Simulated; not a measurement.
Does BaZrO3 in Pm-3m form from BaO and ZrO2?

Plane-wave DFT with scalar-relativistic PAW potentials, cutoff 420 eV, Γ-centred meshes chosen by cell and gap, Gaussian smearing with energies taken to zero width. Every cell was relaxed (cell and atoms) in a run of its own, within the symmetry of its start. Functional: LDA.

The ternary relaxed to Pm-3m, 5 atoms in the computed cell, a = 4.147 Å; sites (symmetry × multiplicity) Ba m-3m × 1, Zr m-3m × 1, O 4/mm.m × 3.

Total energies hold large constants for each element; a whole number of eV per atom of each element is taken off below, which cancels in a balanced reaction.

| compound | lowest structure computed | structures tried | V (Å³/atom) | gap on mesh (eV) | E (eV per formula unit, common shift removed) |
| --- | --- | --- | --- | --- | --- |
| BaZrO3 | Pm-3m | 1 | 14.27 | 3.20 | -19.3911 |
| BaO | P6_3/mmc | 2 | 19.22 | 2.37 | -5.6198 |
| ZrO2 | P2_1/c | 6 | 11.35 | 3.60 | -12.6457 |

Q: Balance the reaction and work out its energy at 0 K.

A: The balance is BaO + ZrO2 → BaZrO3. ΔE = -1.126 eV per formula unit, -225 meV/atom, and the volume changes by -1.6 %. The ternary lies below these binaries, so it can form from them; whether it is stable also hangs on other ternaries and on other oxidation states, which this balance leaves out. Against the elements it is bound by 3.66 eV/atom, 16 times the size of this reaction energy: most of the binding is already in the binaries, and stability is decided by the small rest. A lower form of a binary that wasn't tried would raise the value, and a lower form of the ternary would lower it. This functional puts BaO lowest in P6_3/mmc, which isn't its usual phase at room temperature.

Spin-orbit coupling is left out, which matters for the bands of heavy elements.

Timing: 6 timed runs behind this took 1.2 to 84 s of wall time each (median 16 s), on 1 to 8 threads of various Arm Neoverse and Intel Xeon processors (where recorded). Launch command of the longest: `dft run input.yaml --threads 8 --pin off --max-ram 20480MiB --backend cpu --events-out ev --progress --plain --runs-dir out`. Some hosts were shared with other jobs. The program was a development build.
